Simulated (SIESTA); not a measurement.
A run of SIESTA 5.4.2 is set up as follows.

Contents of CaF2.fdf:

```
SystemName                      CaF2
SystemLabel                     CaF2
NumberOfSpecies                 2
NumberOfAtoms                   6
%block ChemicalSpeciesLabel
  1  20 Ca
  2   9 F
%endblock ChemicalSpeciesLabel

LatticeConstant                 1.0 Ang
%block LatticeVectors
     3.5325020000     0.0000000000     0.0000000000
     0.0000000000     4.1674390000     0.0000000000
     0.0000000000     0.0000000000     5.9777780000
%endblock LatticeVectors
AtomicCoordinatesFormat         Fractional
%block AtomicCoordinatesAndAtomicSpecies
     0.0000000000     0.8550330000     0.2019110000  1  Ca
     0.0000000000     0.1449670000     0.7019110000  1  Ca
     0.5000000000     0.9103650000     0.4800810000  2  F
     0.0000000000     0.3668200000     0.3510080000  2  F
     0.0000000000     0.6331800000     0.8510080000  2  F
     0.5000000000     0.0896350000     0.9800810000  2  F
%endblock AtomicCoordinatesAndAtomicSpecies

%block kgrid.MonkhorstPack
    8   0   0  0.0
    0   7   0  0.0
    0   0   5  0.0
%endblock kgrid.MonkhorstPack
XC.Functional                   GGA
XC.Authors                      PBEsol
PAO.BasisSize                   DZP
PAO.EnergyShift                 0.003 Ry
Mesh.Cutoff                     800 Ry
OccupationFunction              FD
ElectronicTemperature           0.05 eV
MaxSCFIterations                120
SCF.MustConverge                false
SCF.Mixer.Method                Pulay
SCF.Mixer.Weight                0.25
SCF.Mixer.History               8
SCF.DM.Tolerance                5.0e-05
SCF.H.Tolerance                 1.0e-03 eV
WriteForces                     true
Charge.Mulliken                 end
BandLinesScale                  ReciprocalLatticeVectors
%block BandLines
    1    0.000000   0.000000   0.000000  \Gamma
    8    0.500000   0.000000   0.000000  X
    7    0.500000   0.500000   0.000000  S
    8    0.000000   0.500000   0.000000  Y
    7    0.000000   0.000000   0.000000  \Gamma
    5    0.000000   0.000000   0.500000  Z
    8    0.500000   0.000000   0.500000  U
    7    0.500000   0.500000   0.500000  R
    8    0.000000   0.500000   0.500000  T
    7    0.000000   0.000000   0.500000  Z
    1    0.000000   0.500000   0.000000  Y
    5    0.000000   0.500000   0.500000  T
    1    0.500000   0.000000   0.500000  U
    5    0.500000   0.000000   0.000000  X
    1    0.500000   0.500000   0.000000  S
    5    0.500000   0.500000   0.500000  R
%endblock BandLines
%block PAO.Basis
  Ca 5
  n=3 0 2
    3.547 0.000
  n=4 0 2
    9.500 0.000
  n=3 1 2
    4.089 0.000
  n=4 1 1
    9.500
  n=3 2 1
    7.000
%endblock PAO.Basis
```

Potentials or basis: PseudoDojo 0.4 standard (PBEsol files), DZP (energy shift 0.003 Ry; two zetas on semicore shells; d shell added on Ca).

The run is started by

```sh
$ siesta CaF2.fdf > CaF2.out 2>&1
```

Q: What does it give for the band gap along the path?

A: 6.09 eV, indirect (least direct gap 6.48 eV).

Q: Estimate the band gap on the k mesh.

A: 6.10 eV, indirect (least direct gap 6.48 eV).

Q: What does it give for the largest force?

A: 0.102 eV/Å.

Q: What does it give for the pressure?

A: -3.7 GPa.

Stress tensor (GPa, compression positive):
```
-3.47  0.00  0.00
 0.00 -3.89  0.00
 0.00  0.00 -3.72
```

Caveat: the basis of atomic orbitals isn't converged, which shifts pressures, moduli and gaps.

The PBEsol band structure behind this (6 atoms in its input) took 75 s of wall time on one thread of Intel Xeon 6975P-C (Granite Rapids). The host was shared with other jobs, which can slow a run.
